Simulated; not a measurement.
Runs of the program on NbRh. It takes space group P4/mmm (No. 123, tetragonal). Conventional cell: a = 2.842 Å, b = 2.842 Å, c = 3.809 Å, α = 90.00°, β = 90.00°, γ = 90.00°. Rh (site symmetry 4/mmm) has 8 Nb at 2.77 Å and 4 Rh at 2.84 Å as nearest neighbours. Nb (site symmetry 4/mmm) is surrounded by 8 Rh at 2.77 Å and 4 Nb at 2.84 Å.

```csv
level,potentials or basis,spin,k mesh,cutoff (eV),pressure (GPa)
PBEsol,"all-electron LAPW, scalar-relativistic",off,7 × 7 × 5,247,(a)
r2SCAN,"all-electron LAPW, scalar-relativistic",off,9 × 9 × 7,247,3.7
LDA,"all-electron LAPW, scalar-relativistic",off,9 × 9 × 7,247,-6.0
PBEsol,"all-electron LAPW, relativistic spinors","SOC, no magnetisation",7 × 7 × 5,248,-0.4
PBEsol,"all-electron LAPW, scalar-relativistic",off,9 × 9 × 7,247,(b)
```

Alike in all rows: task band structure; cell as given; smearing fermi-dirac 0.05 eV; basis error allowed 0.001 eV/atom.

Q: Estimate the missing entries.

A: (a) -0.5; (b) -1.0.

Caveats: the k mesh is thin for a metal, which can move the energy by tens of meV per atom (some runs).

Timing: 5 timed runs behind this (inputs of 2 atoms) needed 12 to 92 s of wall time each (median 20 s), on one thread of Intel Xeon 6975P-C (Granite Rapids) or Intel Xeon Platinum 8488C (Sapphire Rapids). The hosts were shared with other jobs. The program was a development build.
